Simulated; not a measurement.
## TaO2: energy along a strain

TaO2, P4_2/mnm, a = 4.951 Å, c = 2.851 Å. The structure is a Materials Project entry; whether it is the stable form wasn't checked. The program: PBEsol, PAW, 420 eV, Γ-centred 10×10×16 mesh on 6 atoms, Gaussian smearing 0.15 eV; no spin polarisation. Cell vectors (Å): 4.951 0.000 0.000; 0.000 4.951 0.000; 0.000 0.000 2.851. The cell is strained by x per cent times the pattern (0 0 0 1 0 0) in the order xx yy zz yz xz xy (engineering shears), with fractional coordinates held. y is the free energy over the start, V0 = 11.646 Å³/atom. Symmetry makes y even in x.

```
x (%) y (meV/atom)
-6.00         22.12
-3.00          5.53
 0.00          0.00
 0.75             ?
 1.50          1.38
 2.25          3.11
 3.75          8.63
 4.50         12.43
 5.25         16.92
```

Q: Fit y = c2 x² + c4 x⁴ to the other rows, get the stiffness along the pattern, and predict the missing energy.

A: Least squares on the rows shown. y = 0.61339 x² + 2.6229×10⁻⁵ x⁴. The clamped-ion stiffness p·C·p = 2 × 6.134 eV × 160.2 / 11.646 Å³ = 169 GPa, which is C44 in these axes. At x = 0.75 the fit asked for gives 0.35 meV/atom. The run gave 0.35 meV/atom, the same to the digits shown.

Spin–orbit coupling is left out, which can shift energies with elements as heavy as these.

Timing: 9 of the runs behind this (PBEsol single point; inputs of 6 atoms) needed 2.8 to 23 s of wall time each (median 23 s), on 1 to 2 threads of AMD EPYC 9R45 (Zen 5) or Intel Xeon 6975P-C (Granite Rapids). Launch command of the longest: `dft run input.yaml --threads 1 --pin off --max-ram 2560MiB --backend cpu --events-out ev --progress --plain --runs-dir out`. The hosts were shared, and the program was a development build.
